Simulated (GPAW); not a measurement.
Wanted: an ASE script for a GPAW 26.7.0 run.

| Quantity | Value |
| --- | --- |
| Task | single point |
| Functional | PBE |
| Potentials or basis | GPAW PAW data sets (gpaw-data 1.2.1) |
| Cutoff | 600 eV |
| Basis | pw |
| k mesh | 8 × 8 × 4 |
| Occupations | fermi-dirac, width 0.05 eV |
| Spin | no spin polarisation |
| Maxiter | 150 |

Crystal: AlAs.

```xyz
4
Lattice="4.0024 0.0000 0.0000 -2.0012 3.4662 0.0000 0.0000 0.0000 6.5778" Properties=species:S:1:pos:R:3 pbc="T T T"
As    2.0092    1.1762    5.7079
As   -0.0297    2.3228    2.4725
Al    2.0032    1.1225    3.3374
Al    0.0033    2.2828    0.0026
```

The cell comes from a database or a generator and needn't be the stable form of this composition.

The cell isn't the ideal one: atoms moved at random, drawn with an rms of 0.05 Å.

These files were run (other wordings do the same):

run.py

```python
from ase import Atoms
from ase.dft.bandgap import bandgap
from ase.io import write
from ase.units import GPa
from gpaw import GPAW, PW

atoms = Atoms(['As', 'As', 'Al', 'Al'],
              cell=[[4.002394052, 0.0, 0.0],
                    [-2.001197026, 3.466174925, 0.0],
                    [0.0, 0.0, 6.577805]],
              scaled_positions=[[0.671652, 0.339325, 0.867755],
                                [0.32765, 0.670142, 0.375892],
                                [0.662427, 0.323832, 0.507375],
                                [0.330109, 0.65858, 0.000393]],
              pbc=True)

calc = GPAW(mode=PW(600),
            xc='PBE',
            kpts={'size': (8, 8, 4), 'gamma': True},
            occupations={'name': 'fermi-dirac', 'width': 0.05},
            nbands=18,
            convergence={'density': 1e-05, 'energy': 1e-05},
            maxiter=150,
            txt='gpaw.txt')
atoms.calc = calc
energy = atoms.get_potential_energy()
forces = atoms.get_forces()
stress = atoms.get_stress()
calc.write('gs.gpw')
write('result.traj', atoms)
print(f'Energy: {energy:.6f} eV')
print('Forces (eV/A):')
print(forces.round(4))
print('Stress (GPa):', (stress / GPa).round(3))
print('Fermi level:', round(calc.get_fermi_level(), 4), 'eV')
print(f'Gap: {bandgap(calc)[0]:.4f} eV, direct: {bandgap(calc, direct=True)[0]:.4f} eV')
```

Potentials or basis: GPAW PAW data sets (gpaw-data 1.2.1), pw.

Launch:

```console
$ OMP_NUM_THREADS=1 python run.py
```

It gave:

* Pressure: 2.6 GPa
* Largest force: 0.984 eV/Å
* Band gap on the k mesh: 1.64 eV, indirect (least direct gap 1.72 eV)

Run time: 2.2 min on 1 thread of Arm Neoverse V1 (shared host), peak memory 0.36 GiB.
